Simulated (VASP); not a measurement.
Input of a VASP 6.6.1 run:

INCAR

```
ALGO = Normal
EDIFF = 1E-7
ENCUT = 520
GGA = PE
ISIF = 2
ISMEAR = -1
ISPIN = 2
LASPH = True
LCHARG = False
LORBIT = 11
LREAL = False
LWAVE = False
MAGMOM = 0.1667 0.1667 0.1667 0.1667 0.1667 0.1667
NBANDS = 27
NELECT = 29.0
NELM = 150
PREC = Accurate
SIGMA = 0.0653
```

The input KPOINTS:

```
Automatic mesh
0
Gamma
  6 5 3
  0.5 0 0.5
```

POSCAR

```
NaHO
1.0
    3.4495952600      0.0000000000      0.0000000000
    0.0000000000      3.4435680100      0.0000000000
   -2.0677983000      0.0000000000      5.7341133300
O Na H
2 2 2
Direct
    0.1640000000      0.2500000000      0.2270000000
    0.8360000000      0.7500000000      0.7730000000
    0.3200000000      0.2500000000      0.8290000000
    0.6800000000      0.7500000000      0.1710000000
    0.0540000000      0.2500000000      0.3860000000
    0.9460000000      0.7500000000      0.6140000000
```

Potentials or basis: VASP PAW PBE potentials, release 64 (O, Na_pv, H).

Run with:

```bash
$ cat potpaw_PBE.64/O/POTCAR potpaw_PBE.64/Na_pv/POTCAR potpaw_PBE.64/H/POTCAR > POTCAR
$ mpirun -np 1 vasp_std > vasp.out
```

(1) Estimate the largest force.

(2) Estimate the band gap on the k mesh.

Results:

(1) 2.569 eV/Å.

(2) none (metal or under the smearing width).

Caveat: the k mesh is coarse (spacing up to 0.37 Å⁻¹), so the values aren't converged; the cell carries a net charge on a neutralising background, which shifts energy and pressure; the cell is charged against a uniform background, so pressure and absolute levels hang on convention; forces of over 1 eV/Å show positions far from the minimum, so gaps and moduli don't describe the material at rest.

The PBE single point behind this (6 atoms in its input) needed 2.2 min of wall time on one MPI rank of Intel Xeon Platinum 8488C (Sapphire Rapids). The host was shared, so the time is rough.
